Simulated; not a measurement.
Runs of the program on Te2Au. It takes space group C2/m (No. 12, monoclinic). Conventional cell: a = 7.195 Å, b = 4.415 Å, c = 5.070 Å, α = 90.00°, β = 90.04°, γ = 90.00°. Around Au (site symmetry 2/m) lie 6 Te at 2.67 to 2.98 Å. Around Te (site symmetry m) lie 3 Au at 2.67 to 2.98 Å.

```tsv
task	level	cell	k mesh	smearing	gap on the mesh (eV)	pressure (GPa)	relaxed volume (Å³/atom)	largest force (eV/Å)
relaxation of cell and atoms	revPBE+D4	relaxed	7 × 7 × 5	fermi-dirac 0.05 eV	-	0.0	(a)	-
relaxation of cell and atoms	BLYP+D3(BJ)	relaxed	7 × 7 × 5	fermi-dirac 0.05 eV	none	0.0	25.98	-
relaxation of cell and atoms	revPBE+D3(BJ)	relaxed	7 × 7 × 5	fermi-dirac 0.05 eV	none	0.0	24.98	0.01
single point	PBE	as given	7 × 7 × 5	gaussian 0.029 eV	none	1.4	-	0.27
phonons	LDA	as given	5 × 5 × 4	fermi-dirac 0.05 eV	none	-	-	-
single point	PBE	as given	7 × 7 × 5	gaussian 0.03 eV	none	1.4	-	0.27
relaxation of cell and atoms	BLYP+D4	relaxed	7 × 7 × 5	fermi-dirac 0.05 eV	-	0.0	26.42	0.01
```

Alike in all rows: potentials or basis built-in PAW; no spin polarisation; cutoff (eV) 420.

Estimate the missing entries.

(a) 25.21.

Caveats: the PAW data sets come from PBE, with cores solved anew for the run's functional, which leaves a small shift of forces and pressure (some runs); the plane-wave basis is chosen anew once the cell has moved, so the energies of steps on either side of that aren't comparable (some runs); pairwise dispersion overbinds metals, which lowers pressure and volume (some runs); some modes are imaginary (some runs).

A k mesh can miss the band edges, and the runs leave out spin-orbit coupling on Au, Te.

A gap of «none» marks a metal or a gap under the smearing width.

Wall-clock times: PBE single point (2 runs, 3 atoms), 2.9 s each; LDA phonon run, 22 s; revPBE+D4 cell relaxation (3 atoms), 24 s; revPBE+D3(BJ) cell relaxation (3 atoms), 27 s; BLYP+D4 cell relaxation (3 atoms), 29 s; BLYP+D3(BJ) cell relaxation (3 atoms), 34 s. They ran on 2 threads of Intel Xeon Platinum 8488C (Sapphire Rapids). Each time covers all that its run computed. The hosts were shared, and the program was a development build.
